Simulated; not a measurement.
A plane-wave DFT run (scalar-relativistic PAW potentials unless the input names others): input and command.

```yaml
crystal:
  lattice:
    - [3.8313174605, 0.0, 0.0]
    - [-1.9156587303, 3.3180182508, 0.0]
    - [0.0, 0.0, 6.5859268802]
  atoms:
    - { symbol: Si, position: [0.3333333333, 0.6666666667, 0.0630095] }
    - { symbol: Si, position: [0.6666666667, 0.3333333333, 0.5630095] }
    - { symbol: Si, position: [0.3333333333, 0.6666666667, 0.4369905] }
    - { symbol: Si, position: [0.6666666667, 0.3333333333, 0.9369905] }
basis:
  ecutwfc: 420
kpoints:
  mp_grid: { grid: [12, 11, 7] }
hamiltonian:
  xc: pbesol
scf:
  occupations: { method: gaussian, width: 0.03 }
  max_iter: 80
output:
  forces: true
  eigenvalues: true
  stress: true
```

```bash
dft run input.yaml --threads 1 --pin off --max-ram 2560MiB --backend cpu --events-out ev --progress --plain --runs-dir out
```

Abridged log:
```
Warning: crystal.symmetry: narrowed to the stabiliser of the k-point mesh — unitary ops 24 → 4; excluded 20 operations that carry a point of the 12×11×7 mesh (shift [0, 0, 0]) off the mesh (the run samples exactly the mesh kpoints.mp_grid names, as under crystal.symmetry.detect: false, and its converged state has the mesh's symmetry, not the crystal's; ε∞, the Born charges and the force constants of a linear response (`dielectric:` by the response, `phonons.method: dfpt`) are averaged over those of the crystal's operations that the state keeps within a tolerance, where `mesh_tensors`, `unavera ...
Pseudopotentials: kind: paw
Pseudopotential: Si, paw, valence charge 4, recommended cutoff 420 eV (normal)
Functional definition: PBEsol
Crystal: 4 atoms, lattice volume = 83.723 Å³
Basis set: ecut = 420 eV, 1631 PW (Γ), exchange–correlation on 54×54×90 points (8 copies of the dense FFT grid, shifted against one another)
Bands: 12, of which v1, the nominal top of the filled ones, is band 8 counted from 1 (7 counted from 0)
Symmetry: 4 space group operations
k-points: 268 of 924
Initial density: superposition of atomic densities (neutral atoms: chi_scale 0, normalization atom), corrected by the library's trained network
Initial wavefunctions: pseudopotential atomic-orbital guess
Functional: x = pbesol(κ = 0.804, μ = 0.12345679), c = pbesol(β = 0.046)
SCF iter   1: F=—  HF=-2485.839605 eV  |F-HF|=—  |Δ(HF+E_count)|=         —  Δρ=2.90e-3  dr2=9.00e-3  ethr=1.77e-3  ⟨swp⟩=6.5  Hψ=23938  notcnv=0
SCF iter   2: F=—  HF=-2485.838186 eV  |F-HF|=—  |Δ(HF+E_count)|=   1.42e-3  Δρ=1.10e-3  dr2=1.06e-3  ethr=5.62e-5  ⟨swp⟩=2.4  Hψ=7450  notcnv=0
SCF iter   3: F=—  HF=-2485.838147 eV  |F-HF|=—  |Δ(HF+E_count)|=   3.91e-5  Δρ=1.68e-4  dr2=1.33e-5  ethr=6.63e-6  ⟨swp⟩=2.2  Hψ=5399  notcnv=0
SCF iter   4: F=—  HF=-2485.838174 eV  |F-HF|=—  |Δ(HF+E_count)|=   2.65e-5  Δρ=1.39e-5  dr2=1.27e-7  ethr=8.33e-8  ⟨swp⟩=2.9  Hψ=5723  notcnv=0
SCF iter   5: F=-2485.838174 eV  HF=-2485.838174 eV  |F-HF|=2.06e-9  |Δ(HF+E_count)|=   4.17e-9  Δρ=2.93e-6  dr2=4.95e-9  ethr=7.95e-10  ⟨swp⟩=2.9  Hψ=5747  notcnv=0
SCF iter   6: F=-2485.838174 eV  HF=-2485.838174 eV  |F-HF|=2.32e-11  |Δ(HF+E_count)|=   2.78e-9  Δρ=5.81e-7  dr2=2.53e-10  ethr=3.10e-11  ⟨swp⟩=1.8  Hψ=10661  notcnv=0
SCF 1 converged in 6 iterations: F = -2485.838174 eV  dr2 = 2.53e-10
SCF converged after 6 iterations
Free energy (F): -2485.838174 eV
Harris-Foulkes:  -2485.838174 eV  (|F-HF|=2.32e-11)
Internal energy: -2485.838174 eV  (E = F + TS)
E sigma→0 (E₀):  -2485.838174 eV
Fermi energy:    6.232432 eV
--- Forces (eV/Å), atoms counted from 1 ---
  atom   1  Si    -0.00001645    -0.00006823     0.27906376
  atom   2  Si     0.00001645     0.00006823     0.27906376
  atom   3  Si    -0.00001645    -0.00006823    -0.27906376
  atom   4  Si     0.00001645     0.00006823    -0.27906376
--- Stress (GPa, compression-positive) ---
       -1.180299      -0.003230       0.000000
       -0.003230      -1.177523       0.000000
        0.000000       0.000000      -8.434566
  P = ⅓ Tr σ = -3.5975 GPa (-35.975 kbar)
```

One setting here is unusual or wrong in general: a mesh that breaks the symmetry (kpoints.mp_grid.grid: [12, 12, 6] → [12, 11, 7]). For this cell it did little harm to the result: the run converged in 6 SCF iterations (reference: 6) with an energy at zero smearing 0.01 meV/atom below the reference's, pressure -3.60 GPa, largest force 0.279 eV/Å, gap on the mesh 0.54 eV. The program drops the symmetry operations that the mesh breaks, which leaves more k-points to solve, 268 here. A reference run from the same start on usual settings converged with pressure -3.60 GPa, largest force 0.279 eV/Å, gap on the mesh 0.52 eV.

Time: 16 s on 1 thread of AMD EPYC 7R43 64-Core Processor (Zen 3) (shared host), peak memory 0.56 GiB.